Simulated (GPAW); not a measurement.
RbAu:

```
Au Rb
1.0
     4.09800    0.00000    0.00000
     0.00000    4.09800    0.00000
     0.00000    0.00000    4.09800
Au Rb
1 1
Direct
  0.00000 0.00000 0.00000
  0.50000 0.50000 0.50000
```

* Program: GPAW 26.7.0
* Task: single point
* Functional: PBEsol
* Potentials or basis: PAW data sets generated in the run's folder for this functional
* Cutoff: 600 eV
* Basis: pw
* k mesh: 7 × 7 × 7
* Occupations: fermi-dirac, width 0.05 eV
* Spin: no spin polarisation

On this cell: pressure -0.7 GPa; largest force zero by symmetry; band gap on the k mesh 1.01 eV, indirect (least direct gap 2.28 eV).

The same run follows on a disturbed copy (atoms moved at random, drawn with an rms of 0.05 Å):

```
Au Rb
1.0
     4.09800    0.00000    0.00000
     0.00000    4.09800    0.00000
     0.00000    0.00000    4.09800
Au Rb
1 1
Direct
  0.00046 0.00091 0.99898
  0.49889 0.50200 0.49060
```

Problem. What does the disturbed cell give?

Solution. The energy moves by +0.3 meV/atom; pressure -0.7 GPa; largest force 0.033 eV/Å; band gap on the k mesh 1.01 eV, indirect (least direct gap 2.28 eV).

Forces on the atoms (eV/Å):
```
Au  -0.006  0.004 -0.033
Rb   0.006 -0.004  0.033
```

Caveats: with these Cu and Au data sets, volumes or pressures lay over 1.5 % or 2 GPa off other programs in two to four cells of ten; spin-orbit coupling is left out, which moves the levels of the heavy elements; an odd mesh through Γ misses points on the zone boundary, where band edges often lie.

Timing: of two timed runs behind this (PBEsol single point; inputs of 2 atoms), the shorter needed 21 s of wall time and the longer 2 min, on one thread of Arm Neoverse V1. The hosts were shared with other jobs.
